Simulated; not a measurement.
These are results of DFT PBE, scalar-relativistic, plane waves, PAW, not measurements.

Structure of Mg₂TiO₄:

```
CELL_PARAMETERS angstrom
6.03374 0.00000 0.00000
0.00000 6.03374 0.00000
0.00000 0.00000 8.47489
ATOMIC_POSITIONS crystal
Mg 0.00000 0.24965 0.00000
Mg 0.00000 0.75035 0.50000
Mg 0.24965 0.00000 0.75000
Mg 0.25223 0.25223 0.37500
Mg 0.25223 0.74777 0.12500
Mg 0.74777 0.25223 0.62500
Mg 0.74777 0.74777 0.87500
Mg 0.75035 0.00000 0.25000
Ti 0.23654 0.50000 0.75000
Ti 0.50000 0.23654 0.00000
Ti 0.50000 0.76346 0.50000
Ti 0.76346 0.50000 0.25000
O 0.02739 0.26326 0.75169
O 0.02739 0.73674 0.74831
O 0.26113 0.48390 0.98268
O 0.26113 0.51610 0.51732
O 0.26326 0.02739 0.99831
O 0.26326 0.97261 0.50169
O 0.48390 0.26113 0.76732
O 0.48390 0.73887 0.73268
O 0.51610 0.26113 0.23268
O 0.51610 0.73887 0.26732
O 0.73674 0.97261 0.49831
O 0.73674 0.02739 0.00169
O 0.73887 0.48390 0.01732
O 0.73887 0.51610 0.48268
O 0.97261 0.26326 0.24831
O 0.97261 0.73674 0.25169
```

Plane waves to 420 eV, a k mesh through Γ of 4×4×4 on the computed 28-atom cell and Gaussian smearing (0.02 eV); no spin polarisation.

Levels along Γ–X–M–Γ–Z–R–A–Z | X–R | M–A, in eV from a zero inside the gap, sorted by energy at each point. Points in fractions of the primitive reciprocal vectors: Γ (0.000 0.000 0.000), X (0.000 0.500 0.000), M (0.500 0.500 0.000), Z (0.000 0.000 0.500), R (0.000 0.500 0.500), A (0.500 0.500 0.500).
```
point k (1/Å, with 2π) band 109  band 110  band 111  band 112  band 113  band 114  band 115
    Γ             0.000     -1.97     -1.78     -1.78     -1.74      1.74      1.79      1.92
    -             0.260     -2.05     -1.98     -1.81     -1.76      1.76      1.90      1.93
    X             0.521     -2.06     -1.94     -1.88     -1.79      1.83      1.95      2.01
    -             0.781     -2.03     -1.96     -1.93     -1.89      1.82      1.98      2.00
    M             1.041     -2.08     -2.05     -2.05     -1.94      1.88      1.96      1.96
    -             1.409     -1.96     -1.95     -1.89     -1.84      1.78      1.96      2.00
    Γ             1.778     -1.97     -1.78     -1.78     -1.74      1.74      1.79      1.92
    -             1.963     -1.98     -1.87     -1.87     -1.79      1.79      1.82      1.85
    Z             2.148     -1.94     -1.94     -1.86     -1.86      1.82      1.82      1.96
    -             2.409     -1.92     -1.92     -1.82     -1.82      1.90      1.90      1.95
    R             2.669     -1.91     -1.91     -1.84     -1.84      1.94      1.94      1.97
    -             2.929     -2.09     -2.09     -1.87     -1.87      1.95      1.95      2.00
    A             3.190     -2.13     -2.13     -1.96     -1.96      1.97      1.97      2.00
    -             3.558     -2.07     -2.07     -1.81     -1.81      1.93      1.93      1.99
    Z             3.926     -1.94     -1.94     -1.86     -1.86      1.82      1.82      1.96
    X             3.926     -2.06     -1.94     -1.88     -1.79      1.83      1.95      2.01
    -             4.111     -2.02     -1.94     -1.84     -1.82      1.86      1.95      2.00
    R             4.297     -1.91     -1.91     -1.84     -1.84      1.94      1.94      1.97
    M             4.297     -2.08     -2.05     -2.05     -1.94      1.88      1.96      1.96
    -             4.482     -2.11     -2.10     -2.00     -1.95      1.91      1.95      1.98
    A             4.667     -2.13     -2.13     -1.96     -1.96      1.97      1.97      2.00
```

Cost: 1 run of about 7.4 core-minutes, on Intel Xeon 6975P-C (Granite Rapids) (shared hosts).